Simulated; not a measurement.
# Pt3Pb: pressure against volume

Pt3Pb, Pm-3m, a = 4.093 Å. The structure is a COD entry; whether it is the stable form wasn't checked. The program: r2SCAN, PAW, 500 eV, Γ-centred 10×10×10 mesh on 4 atoms, Gaussian smearing 0.10 eV; no spin polarisation. Symmetry fixes shape and atoms, so the cell is only scaled; pressure is positive in compression.

```tsv
V (Å³/atom)	P (GPa)
15.089	?
15.603	23.49
16.118	14.06
16.632	6.32
17.146	-0.04
17.661	-5.25
18.175	-9.50
18.861	-13.93
```

**Question.** Take V0 = 17.146 Å³/atom, count pressures from its P0 = -0.04 GPa, fit the third-order Birch–Murnaghan form to the other rows, and predict the missing pressure.

**Answer.** With the Eulerian strain f = ½[(V0/V)^(2/3) − 1] and y = (P − P0)/[3f(1 + 2f)^(5/2)], the form is the line y = B0 + 1.5 B0 (B0′ − 4) f. Rows (f, y): 0.03244, 206.6; 0.02104, 201.5; 0.01025, 196.6; -0.00977, 186.7; -0.01905, 182.4; -0.03079, 176.3. Means f = 0.0006867, y = 191.68; Σ(Δf)² = 0.003004, ΣΔfΔy = 1.440; the slope is their ratio. y = 191.4 + 479.4 f GPa, so B0 = 191.4 GPa and B0′ = 4 + 2 × (479.4)/(3 × 191.4) = 5.67. At V = 15.089, f = 0.04447, y = 212.72 and P = 35.08 GPa. The run gave 34.94 GPa, so the fit is 0.14 GPa too high, a small miss on the scale of the series.

Spin–orbit coupling is left out, which can shift energies with elements as heavy as these.

Wall time of the runs with 4 atoms in the input, where recorded: r2SCAN single point (7 runs), 14 to 28 s each; r2SCAN cell relaxation, 1.9 min. They ran on one thread of Arm Neoverse V1 or Arm Neoverse V2. Each time covers all that its run computed. The hosts were shared, and the program was a development build.
